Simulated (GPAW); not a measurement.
# AlP (F-43m) in GPAW: further runs

Runs on AlP. Level: BLYP. Tasks: dielectric tensor, energy-loss spectrum.

All numbers are computed with GPAW 26.7.0; they aren't measurements. Logs are shortened: lines on timing, memory, paths and dates and some standing lists are left out, and cuts for length are marked. The log counts tension as positive stress, the text compression.

**Measured values to compare with.**

From a printed reference work, textbook, for a bulk crystal of AlP: high-frequency dielectric constant 7.56.

The runs below are set against these values where they give the same quantity.

### Step 1. The structure

It takes space group F-43m (No. 216, cubic). Conventional cell: a = 5.451 Å, b = 5.451 Å, c = 5.451 Å, α = 90.00°, β = 90.00°, γ = 90.00°. Around P (site symmetry -43m) lie 4 Al at 2.36 Å. Al (site symmetry -43m) has 4 P at 2.36 Å as nearest neighbours.

### Step 2. Dielectric tensor, BLYP

The input, run.py:

```python
import numpy as np
from ase import Atoms
from ase.dft.bandgap import bandgap
from ase.io import write
from gpaw import GPAW, PW, setup_paths
from gpaw.response.df import DielectricFunction

setup_paths.insert(0, '.')

atoms = Atoms(['P', 'Al'],
              cell=[[0.0, 2.7255, 2.7255],
                    [2.7255, 0.0, 2.7255],
                    [2.7255, 2.7255, 0.0]],
              scaled_positions=[[0.75, 0.75, 0.75],
                                [0.0, 0.0, 0.0]],
              pbc=True)

calc = GPAW(mode=PW(400),
            xc='BLYP',
            kpts={'size': (7, 7, 7), 'gamma': True},
            occupations={'name': 'fermi-dirac', 'width': 0.001},
            nbands=11,
            convergence={'density': 1e-06},
            eigensolver={'name': 'davidson', 'niter': 2},
            maxiter=150,
            txt='gpaw.txt')
atoms.calc = calc
energy = atoms.get_potential_energy()
calc.write('gs.gpw')
write('result.traj', atoms)
print(f'Energy: {energy:.6f} eV')
print('Fermi level:', round(calc.get_fermi_level(), 4), 'eV')
print(f'Gap: {bandgap(calc)[0]:.4f} eV, direct: {bandgap(calc, direct=True)[0]:.4f} eV')

for size in [(15, 15, 15), (21, 21, 21)]:
    name = 'x'.join(str(n) for n in size)
    dense = calc.fixed_density(kpts={'size': size, 'gamma': True},
                               nbands=34, convergence={'bands': 28, 'eigenstates': 1e-7},
                               update_fermi_level=True, txt=f'dense-{name}.txt')
    dense.write(f'{name}.gpw', mode='all')
    df = DielectricFunction(f'{name}.gpw', frequencies=np.array([0.0]), hilbert=False, eta=0.001,
                            ecut=60, nbands=28, intraband=False, txt=f'df-{name}.txt')
    for xc in ['RPA', 'ALDA', 'ALDA_X']:
        for direction in ['x', 'y', 'z', [0, 1, 1], [1, 0, 1], [1, 1, 0]]:
            e0, e = df.get_macroscopic_dielectric_constant(xc=xc, direction=direction)
            print(f'{name} {xc} {direction}: {e0:.4f} without, {e:.4f} with local fields')
```

Potentials or basis: PAW data sets generated in the run's folder for this functional, pw.

Launch:

```
> gpaw-setup -f BLYP Al P
> OMP_NUM_THREADS=1 python run.py
```

gpaw.txt:

```text
__  _  _
 | _ |_)|_||  |
 |__||  | ||/\| - 26.7.0

Input parameters:
  mode=PW(ecut=400.0),
  convergence={'density': 1e-06},
  eigensolver=Davidson(niter=2),
  kpts=MonkhorstPack(size=(7, 7, 7), gamma=True),
  maxiter=150,
  nbands=11,
  occupations=Occupations(name='fermi-dirac', width=0.001),
  xc=XC(name='BLYP')

Diagonalizing LCAO Hamiltonian
Converting LCAO to pw mode

                    P

       Al

Atoms  # Å, Bohr magnetons
|   | symbol |        x |        y |        z |    initial magnetic moments |
|---|--------|----------|----------|----------|-----------------------------|
| 0 |      P | 4.088250 | 4.088250 | 4.088250 | ( 0.0000,  0.0000,  0.0000) |
| 1 |     Al | 0.000000 | 0.000000 | 0.000000 | ( 0.0000,  0.0000,  0.0000) |

Unit cell  # Å
| periodic |        x |        y |        z |  lengths |    angles |
|----------|----------|----------|----------|----------|-----------|
|      yes | 0.000000 | 2.725500 | 2.725500 | 3.854439 | 60.000000 |
|      yes | 2.725500 | 0.000000 | 2.725500 | 3.854439 | 60.000000 |
|      yes | 2.725500 | 2.725500 | 0.000000 | 3.854439 | 60.000000 |

Number of symmetries: 24
Symmetry operations  # r_c * U_cc + t_c -> r_c
|    | kind |            matrix            |
|----|------|------------------------------|
|  0 |  E   |  1, 0, 0,  0, 1, 0,  0, 0, 1 |
|  1 |  σ   |  1, 0, 0,  0, 0, 1,  0, 1, 0 |
|  2 |  σ   |  1, 0,-1,  0, 1,-1,  0, 0,-1 |
|  3 |  C3  |  1, 0,-1,  0, 0,-1,  0, 1,-1 |
|  4 |  C3  |  1,-1, 0,  0,-1, 1,  0,-1, 0 |
|  5 |  σ   |  1,-1, 0,  0,-1, 0,  0,-1, 1 |
|  6 |  σ   |  0, 1, 0,  1, 0, 0,  0, 0, 1 |
|  7 |  C3  |  0, 1, 0,  0, 0, 1,  1, 0, 0 |
|  8 |  C2  |  0, 1,-1,  1, 0,-1,  0, 0,-1 |
|  9 |  S4  |  0, 1,-1,  0, 0,-1,  1, 0,-1 |
| 10 |  C3  |  0, 0, 1,  1, 0, 0,  0, 1, 0 |
| 11 |  σ   |  0, 0, 1,  0, 1, 0,  1, 0, 0 |
| 12 |  S4  |  0, 0,-1,  1, 0,-1,  0, 1,-1 |
| 13 |  C3  |  0, 0,-1,  0, 1,-1,  1, 0,-1 |
| 14 |  S4  |  0,-1, 1,  1,-1, 0,  0,-1, 0 |
| 15 |  C2  |  0,-1, 1,  0,-1, 0,  1,-1, 0 |
| 16 |  C3  |  0,-1, 0,  1,-1, 0,  0,-1, 1 |
| 17 |  S4  |  0,-1, 0,  0,-1, 1,  1,-1, 0 |
| 18 |  S4  | -1, 1, 0, -1, 0, 1, -1, 0, 0 |
| 19 |  C3  | -1, 1, 0, -1, 0, 0, -1, 0, 1 |
| 20 |  C3  | -1, 0, 1, -1, 1, 0, -1, 0, 0 |
| 21 |  S4  | -1, 0, 1, -1, 0, 0, -1, 1, 0 |
| 22 |  σ   | -1, 0, 0, -1, 1, 0, -1, 0, 1 |
| 23 |  C2  | -1, 0, 0, -1, 0, 1, -1, 1, 0 |

BZ-sampling:
  Number of BZ points: 343
  Number of IBZ points: 20

  Monkhorst-Pack size: [7, 7, 7]
  Monkhorst-Pack shift: [0, 0, 0]

K-points  # in reciprocal-cell coordinates
|     |                                coordinates |     weight |
|-----|--------------------------------------------|------------|
|   0 | (  0.00000000,   0.00000000,   0.00000000) | 0.00291545 |
|   1 | (  0.14285714,   0.14285714,   0.00000000) | 0.01749271 |
|   2 | (  0.14285714,   0.14285714,   0.14285714) | 0.02332362 |
|   3 | (  0.28571429,   0.14285714,   0.14285714) | 0.03498542 |
|   4 | (  0.28571429,   0.28571429,   0.00000000) | 0.01749271 |
|   5 | (  0.28571429,   0.28571429,   0.14285714) | 0.06997085 |
|   6 | (  0.28571429,   0.28571429,   0.28571429) | 0.02332362 |
|   7 | (  0.42857143,  -0.28571429,  -0.28571429) | 0.03498542 |
|   8 | (  0.42857143,   0.28571429,  -0.42857143) | 0.13994169 |
|   9 | (  0.42857143,   0.28571429,  -0.28571429) | 0.06997085 |
| ... |                                            |            |
|  19 | (  0.42857143,   0.42857143,   0.42857143) | 0.02332362 |

Plane wave coefficients: 748
Cutoff: 400.0 eV

Spin-components: 1 (collinear spins)
Bands:           11
Projectors:      10
Spin-degeneracy: 2
Datatype:        complex128

Parallelization:
  kpt:    1
  domain: 1
  band:   1

Density:
  Valence electrons: 8.0
  Components: 1
  Grid points: [18 18 18]
  Charge: 0.0  # |e|

Potential:
  Grid points: [18 18 18]

species:
  P:
    name:    Phosphorus
    Z:       15.0
    valence: 5
    core:    10
    charge:  0.0  # [|e|]
    compensation charges:
      type: gauss
      rc: 0.30  # [Å]
      lmax: 2
    cutoffs:
      filter: 1.69  # [Å]
      core: 1.81  # [Å]
    projectors
    | kind |    occ | energy [eV] | rcut [Å] |
    |------|--------|-------------|----------|
    |   3s |  2.000 |     -13.831 |    0.953 |
    |   3p |  3.000 |      -5.357 |    0.953 |
    |    s |        |      13.380 |    0.953 |
    |    p |        |      21.855 |    0.953 |
    |    d |        |       0.000 |    0.953 |

    Using partial waves for P as LCAO basis

  Al:
    name:    Aluminium
    Z:       13.0
    valence: 3
    core:    10
    charge:  0.0  # [|e|]
    compensation charges:
      type: gauss
      rc: 0.34  # [Å]
      lmax: 2
    cutoffs:
      filter: 1.91  # [Å]
      core: 2.36  # [Å]
    projectors
    | kind |    occ | energy [eV] | rcut [Å] |
    |------|--------|-------------|----------|
    |   3s |  2.000 |      -7.631 |    1.085 |
    |   3p |  1.000 |      -2.564 |    1.085 |
    |    s |        |      19.581 |    1.085 |
    |    p |        |      24.648 |    1.085 |
    |    d |        |       0.000 |    1.085 |

    Using partial waves for Al as LCAO basis

Reference energy: -15915.184983  # eV

eigensolver:
  Davidson
  Converge bands: occupied
  niter=2

density mixing:
  MSR1-Mixer
  Pratt-step length: 0.05
  Maximum mixing coefficient: 0.75
  Old densities: 10
  SVD Regularization: 0.005
  Good broyden scale: 1.0
  Trust region scale: 1.0
  Backstep threshold: 4.0
  History deletion threshold: 6.0
  Fourier metric: weight=20.0, sigma=0.015

occupation numbers:
  Fermi-Dirac:
    width: 0.0010  # eV

poisson solver:
  ecut: 3200.0  # eV

xc functional:
  name: BLYP with 2 nearest neighbor stencil

convergence criteria:
- Maximum integral of absolute [dens]ity change: 1e-06 electrons / valence electron
- Maximum [total energy] change in last 3 cyles: 0.0005 eV / valence electron
- Maximum integral of absolute [eigenst]ate change: 4e-08 eV^2 / valence electron
maximum number of iterations: 150

SCF iterations
|iter     | |      energy | eigst |  dens |
|---------|-|-------------|-------|-------|
|iter:   1| |   -9.293943 | -0.17 |       |
|iter:   2| |   -9.239378 | -1.94 | -0.73 |
|iter:   3| |   -8.997500 | -1.62 | -0.76 |
|iter:   4| |   -9.002955 | -3.21 | -1.61 |
|iter:   5| |   -9.004155 | -4.18 | -1.99 |
|iter:   6| |   -9.004164c| -5.15 | -3.12 |
|iter:   7| |   -9.004165c| -6.26 | -3.46 |
|iter:   8| |   -9.004166c| -7.17 | -4.03 |
|iter:   9| |   -9.004166c| -8.17c| -4.93 |
|iter:  10| |   -9.004166c| -9.17c| -5.64 |
|iter:  11| |   -9.004166c|-10.30c| -6.60c|

Converged in 11 steps
Energy contributions relative to reference atoms: (reference = -15915.184983)

Energy contributions:
  Kinetic:          17.217847
  Coulomb:         -14.778127
  Zero:             -0.016711
  External:          0.000000
  Xc:              -11.427175
  Entropy:          -0.000000
  Spinorbit:         0.000000
  ----------------------------
  Free energy:      -9.004166
  Extrapolated:     -9.004166

dipole moment: (-6.525437, -6.525437, -6.525437)  # |e|*Ang

Fermi level: 5.841
Eigenvalues  # (at kpt = [0.000, 0.000, 0.000])
| band index |      eig [eV] | occ [0-2] |
|------------|---------------|-----------|
|          0 |        -6.787 |     2.000 |
|          1 |         4.693 |     2.000 |
|          2 |         4.693 |     2.000 |
|          3 |         4.693 |     2.000 |
|          4 |         8.144 |     0.000 |
|          5 |         9.365 |     0.000 |
|          6 |         9.365 |     0.000 |
|          7 |         9.365 |     0.000 |
|          8 |        13.633 |     0.000 |
|          9 |        13.633 |     0.000 |
|         10 |        15.237 |     0.000 |

Gap: 1.954 eV
Transition (v -> c):
  (s=0, k=0, n=3, [0.00, 0.00, 0.00]) -> (s=0, k=16, n=4, [0.43, 0.43, 0.00])
Direct/indirect transitions are different
Direct gap: 3.451 eV
Transition at: (s=0, k=0, n=3, [0.00, 0.00, 0.00])
# Writing to gs.gpw (mode='')
```

Wall time 6.5 min (1 thread of Arm Neoverse N1, shared host); peak memory 0.61 GiB.

Results:

```yaml
Free_energy: -9.0042 eV
Band_gap_on_the_k_mesh: 1.95 eV, indirect (least direct gap 3.45 eV)
Electronic_dielectric_tensor_diagonal: 7.11
```

Electronic dielectric tensor:
```
7.11 0.00 0.00
0.00 7.11 0.00
0.00 0.00 7.11
```

Caveat: the long-wavelength limit can be off by a per cent or two; an odd mesh through Γ misses points on the zone boundary, where band edges often lie.

### Step 3. Energy-loss spectrum, BLYP

The input, run.py:

```python
import numpy as np
from ase import Atoms
from ase.dft.bandgap import bandgap
from ase.io import write
from gpaw import GPAW, PW, setup_paths
from gpaw.response.df import DielectricFunction

setup_paths.insert(0, '.')

atoms = Atoms(['P', 'Al'],
              cell=[[0.0, 2.7255, 2.7255],
                    [2.7255, 0.0, 2.7255],
                    [2.7255, 2.7255, 0.0]],
              scaled_positions=[[0.75, 0.75, 0.75],
                                [0.0, 0.0, 0.0]],
              pbc=True)

calc = GPAW(mode=PW(400),
            xc='BLYP',
            kpts={'size': (7, 7, 7), 'gamma': True},
            occupations={'name': 'fermi-dirac', 'width': 0.001},
            nbands=11,
            convergence={'density': 1e-06},
            eigensolver={'name': 'davidson', 'niter': 2},
            maxiter=150,
            txt='gpaw.txt')
atoms.calc = calc
energy = atoms.get_potential_energy()
calc.write('gs.gpw')
write('result.traj', atoms)
print(f'Energy: {energy:.6f} eV')
print('Fermi level:', round(calc.get_fermi_level(), 4), 'eV')
print(f'Gap: {bandgap(calc)[0]:.4f} eV, direct: {bandgap(calc, direct=True)[0]:.4f} eV')

dense = calc.fixed_density(kpts={'size': (21, 21, 21), 'gamma': True},
                           nbands=50, convergence={'bands': 44, 'eigenstates': 1e-7},
                           update_fermi_level=True, txt='dense.txt')
dense.write('dense.gpw', mode='all')

df = DielectricFunction('dense.gpw', frequencies={'type': 'nonlinear', 'domega0': 0.1, 'omega2': 10},
                        eta=0.1, ecut=40, nbands=44, txt='df.txt')
for i, q_c in enumerate([[0.2857142857, 0.0, 0.0], [0.380952381, 0.0, 0.0]]):
    eels0, eels = df.get_eels_spectrum(xc='RPA', q_c=q_c, filename=f'eels_{i}.csv')
    q = np.linalg.norm(2 * np.pi * np.array(q_c) @ atoms.cell.reciprocal())
    w = df.get_frequencies()
    print(f'|q| = {q:.4f} 1/A: loss peak at {w[eels[w < 45].argmax()]:.3f} eV (below 45 eV)')
```

Potentials or basis: PAW data sets generated in the run's folder for this functional, pw.

Launch:

```
> gpaw-setup -f BLYP Al P
> OMP_NUM_THREADS=1 python run.py
```

gpaw.txt:

```text
__  _  _
 | _ |_)|_||  |
 |__||  | ||/\| - 26.7.0

Input parameters:
  mode=PW(ecut=400.0),
  convergence={'density': 1e-06},
  eigensolver=Davidson(niter=2),
  kpts=MonkhorstPack(size=(7, 7, 7), gamma=True),
  maxiter=150,
  nbands=11,
  occupations=Occupations(name='fermi-dirac', width=0.001),
  xc=XC(name='BLYP')

Diagonalizing LCAO Hamiltonian
Converting LCAO to pw mode

                    P

       Al

Atoms  # Å, Bohr magnetons
|   | symbol |        x |        y |        z |    initial magnetic moments |
|---|--------|----------|----------|----------|-----------------------------|
| 0 |      P | 4.088250 | 4.088250 | 4.088250 | ( 0.0000,  0.0000,  0.0000) |
| 1 |     Al | 0.000000 | 0.000000 | 0.000000 | ( 0.0000,  0.0000,  0.0000) |

Unit cell  # Å
| periodic |        x |        y |        z |  lengths |    angles |
|----------|----------|----------|----------|----------|-----------|
[... 170 lines left out ...]
|iter:   5| |   -9.004155 | -4.18 | -1.99 |
|iter:   6| |   -9.004164c| -5.15 | -3.12 |
|iter:   7| |   -9.004165c| -6.26 | -3.46 |
|iter:   8| |   -9.004166c| -7.17 | -4.03 |
|iter:   9| |   -9.004166c| -8.17c| -4.93 |
|iter:  10| |   -9.004166c| -9.17c| -5.64 |
|iter:  11| |   -9.004166c|-10.30c| -6.60c|

Converged in 11 steps
Energy contributions relative to reference atoms: (reference = -15915.184983)

Energy contributions:
  Kinetic:          17.217847
  Coulomb:         -14.778127
  Zero:             -0.016711
  External:          0.000000
  Xc:              -11.427175
  Entropy:          -0.000000
  Spinorbit:         0.000000
  ----------------------------
  Free energy:      -9.004166
  Extrapolated:     -9.004166

dipole moment: (-6.525437, -6.525437, -6.525437)  # |e|*Ang

Fermi level: 5.841
Eigenvalues  # (at kpt = [0.000, 0.000, 0.000])
| band index |      eig [eV] | occ [0-2] |
|------------|---------------|-----------|
|          0 |        -6.787 |     2.000 |
|          1 |         4.693 |     2.000 |
|          2 |         4.693 |     2.000 |
|          3 |         4.693 |     2.000 |
|          4 |         8.144 |     0.000 |
|          5 |         9.365 |     0.000 |
|          6 |         9.365 |     0.000 |
|          7 |         9.365 |     0.000 |
|          8 |        13.633 |     0.000 |
|          9 |        13.633 |     0.000 |
|         10 |        15.237 |     0.000 |

Gap: 1.954 eV
Transition (v -> c):
  (s=0, k=0, n=3, [0.00, 0.00, 0.00]) -> (s=0, k=16, n=4, [0.43, 0.43, 0.00])
Direct/indirect transitions are different
Direct gap: 3.451 eV
Transition at: (s=0, k=0, n=3, [0.00, 0.00, 0.00])
# Writing to gs.gpw (mode='')
```

Wall time 9.4 min (1 thread of Arm Neoverse N1, shared host); peak memory 0.46 GiB.

What came out:

* Free energy: -9.0042 eV
* Band gap on the k mesh: 1.95 eV, indirect (least direct gap 3.45 eV)

Caveat: the highest transitions drop out of the frequency grid; an odd mesh through Γ misses points on the zone boundary, where band edges often lie.

### Step 4. Against experiment

Step 2. The gap isn't set beside the deposited one, since this odd mesh misses points on the zone boundary. Measured high-frequency dielectric constant of AlP: 7.56 (a printed reference work, textbook). This calculation gives 7.11 (-5.9 %).

Step 3. The gap isn't set beside the deposited one, since this odd mesh misses points on the zone boundary.
